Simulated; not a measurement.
Crystal: CsH.

```
CELL_PARAMETERS angstrom
3.81841 0.00000 0.00000
0.00000 3.81841 0.00000
0.00000 0.00000 3.81841
ATOMIC_POSITIONS crystal
Cs 0.00000 0.00000 0.00000
H 0.50000 0.50000 0.50000
```

The cell comes from a database or a generator and needn't be the stable form of this composition.

A run of the program on this cell left the log below. Logs are shortened: lines on timing, memory, paths and dates and some standing lists are left out, and cuts for length are marked.

```text
Warning: RAYON_NUM_THREADS=1 ignored (pool sized by the plan → 1); use --threads N
Engine: dft, aarch64-unknown-linux-gnu
Pseudopotentials: kind: paw
Pseudopotential: Cs, paw, valence charge 9, recommended cutoff 420 eV (normal), Cs.paw
Pseudopotential: H, paw, valence charge 1, recommended cutoff 420 eV (normal), H.paw
Functional definition: PBE
  parameter kappa = 0.804
  parameter beta = 0.06672455060314922
  exchange = pbe_x(kappa = kappa, mu = beta*pi^2/3)
  correlation = pbe_c(beta = beta)
Crystal: 2 atoms, lattice volume = 55.673 Å³
Basis set: ecut = 420 eV, 1045 PW (Γ), exchange–correlation on 54×54×54 points (8 copies of the dense FFT grid, shifted against one another)
Bands: 9, of which v1, the nominal top of the filled ones, is band 5 counted from 1 (4 counted from 0)
Symmetry: 48 space group operations
Space group: Pm-3m (ITA 221), of the structure as read, at distance tolerance 3.8e-5 Å
k-points: 20 of 343
Non-local potential: Cs, projectors of the file, l = 0: 3, l = 1: 2, l = 2: 2, l = 3: 2
Non-local potential: H, projectors of the file, l = 0: 2, l = 1: 1
PAW form: soft (Blöchl's): semilocal exchange-correlation on the pseudo side does not see the compensation charge
PAW one-centre angular grid: Cs, 194 points (default); XC on 64 Gauss nodes
PAW one-centre angular grid: H, 110 points (default); XC on 64 Gauss nodes
Initial density: superposition of atomic densities (neutral atoms: chi_scale 0, normalization atom), corrected by the library's trained network
Initial wavefunctions: pseudopotential atomic-orbital guess
Functional: x = pbe(κ = 0.804, μ = 0.2195149727645171), c = pbe(β = 0.06672455060314922)
SCF iter   1: F=—  HF=-5686.853433 eV  |F-HF|=—  |Δ(HF+E_count)|=         —  Δρ=9.50e-4  dr2=1.09e-3  ethr=1.77e-3  ⟨swp⟩=6.7  Hψ=1520  notcnv=0
preconditioner: auto → none  [insulator: Δε(μ)=3.042 eV  Ē_g=11.820 eV  σ=0.050 eV  W_gap=1.00  n_scr=6 (ndim 8)  ℏωp=14.1 eV  f_vac=0.000  D(μ)=0.00/eV (n_scr^D=0)  ε∞_Penn≈2.4]
SCF iter   2: F=—  HF=-5686.853674 eV  |F-HF|=—  |Δ(HF+E_count)|=   2.41e-4  Δρ=5.00e-4  dr2=1.30e-4  ethr=1.09e-5  ⟨swp⟩=2.5  Hψ=422  notcnv=0
SCF iter   3: F=—  HF=-5686.853718 eV  |F-HF|=—  |Δ(HF+E_count)|=   4.37e-5  Δρ=2.37e-4  dr2=2.70e-5  ethr=1.30e-6  ⟨swp⟩=1.9  Hψ=240  notcnv=0
SCF iter   4: F=—  HF=-5686.853775 eV  |F-HF|=—  |Δ(HF+E_count)|=   5.76e-5  Δρ=1.76e-5  dr2=2.89e-7  ethr=2.70e-7  ⟨swp⟩=3.0  Hψ=280  notcnv=0
iter 5 did not close the SCF: its close was put off for the readings that it lacked (scf_convergence_deferred on its scf_iter line)
SCF iter   5: F=-5686.853775 eV  HF=-5686.853776 eV  |F-HF|=1.18e-8  |Δ(HF+E_count)|=   1.23e-7  Δρ=6.93e-6  dr2=3.37e-8  ethr=2.89e-9  ⟨swp⟩=2.5  Hψ=268  notcnv=0
SCF iter   6: F=-5686.853776 eV  HF=-5686.853775 eV  |F-HF|=4.87e-10  |Δ(HF+E_count)|=   5.48e-9  Δρ=9.58e-7  dr2=4.60e-10  ethr=3.37e-10  ⟨swp⟩=2.0  Hψ=638  notcnv=0
SCF 1 converged in 6 iterations: F = -5686.853776 eV  dr2 = 4.60e-10
  greatest PAW one-centre occupation: 0.926 electrons in one spin orbital (limit 2), on the Cs atom at site 0 (counted from 0), in its partial waves of l = 0
SCF converged after 6 iterations
Free energy (F): -5686.853776 eV
Harris-Foulkes:  -5686.853775 eV  (|F-HF|=4.87e-10)
Internal energy: -5686.853776 eV  (E = F + TS)
E sigma→0 (E₀):  -5686.853776 eV
Fermi energy:    5.675815 eV
--- Per-component energies (eV) ---
  E_band       = -51.551260
  E_kinetic    = 155.497074
  E_local      = -235.510388  (includes V_loc(G=0)·N_el)
  E_nonlocal   = 31.366670
  E_hartree    = 78.366194
  E_xc         = -183.561209
  E_vxc        = -138.431331  (∫ρ·V_xc dr)
  E_paw        = -5067.102935  (= ΣΔE_a)
  E_vpaw       = -21.204459  (= ΣTr[D̂ρ^β])
  E_aug_tail   = -0.001064  (compensation charges beyond the density's cutoff)
  E_ewald      = -465.908117
  E_smearing   = -0.000000  (= −TS)
  E_closure    = -0.000000  (closes the sum)
  Σ components = -5686.853776   (vs F -5686.853776, Δ=0.00e0)
--- Forces (eV/Å), atoms counted from 1 ---
  atom   1  Cs    -0.00000000     0.00000000    -0.00000000
  atom   2  H      0.00000000    -0.00000000    -0.00000000
  max |Σ_I F_I| component: 7.11e-31 eV/Å
--- Stress (GPa, compression-positive) ---
        0.358126       0.000000       0.000000
        0.000000       0.358126       0.000000
        0.000000       0.000000       0.358126
  P = ⅓ Tr σ = 0.3581 GPa (3.581 kbar)
--- Band table (eV; the first three rows and the last of 20) ---
  k-point 0: bands = ["-17.4130", "-3.4959", "-3.4959", "-3.4959", "2.4324", "7.7633", "7.7633", "11.5552", "13.8388"]
  k-point 1: bands = ["-17.3846", "-3.8335", "-3.4676", "-3.4676", "2.7331", "7.8821", "8.1344", "11.0433", "12.4880"]
  k-point 2: bands = ["-17.3193", "-4.4863", "-3.4028", "-3.4028", "3.3938", "8.0261", "8.1882", "11.2555", "11.2555"]
  k-point 19: bands = ["-16.9898", "-4.4439", "-4.4299", "-4.4299", "4.1343", "7.3266", "7.3266", "7.8142", "14.2142"]
```

Problem. What input gives this log?

Solution. Single point with PBE, no spin polarisation. The files as run (others can give the same):

input.yaml
```yaml
crystal:
  lattice:
    - [3.81840854, 0.0, 0.0]
    - [0.0, 3.81840854, 0.0]
    - [0.0, 0.0, 3.81840854]
  atoms:
    - { symbol: Cs, position: [0.0, 0.0, 0.0] }
    - { symbol: H, position: [0.5, 0.5, 0.5] }
hamiltonian:
  xc: pbe
  pseudopotentials: { kind: paw }
kpoints:
  mp_grid: { grid: [7, 7, 7] }
scf:
  occupations: { method: fermi_dirac, width: 0.05 }
output:
  forces: true
  stress: true
  eigenvalues: true
```

Potentials or basis: built-in PAW.
Run with:
```bash
$ dft run input.yaml --threads 1 --pin off --max-ram 2560MiB --backend cpu --events-out ev --progress --plain --runs-dir out
```

Caveat: odd divisions of the mesh miss points on the zone boundary, where band edges often lie, so the gap on the mesh can be too wide; spin-orbit coupling is left out, which moves the levels of the heavy elements.

A run of the PBE single point behind this (2 atoms in its input) took 0.88 s of wall time on one thread of Intel Xeon at 2.3 GHz, with a peak memory of 0.31 GiB. The host was shared, so the time is rough. The program was a development build.
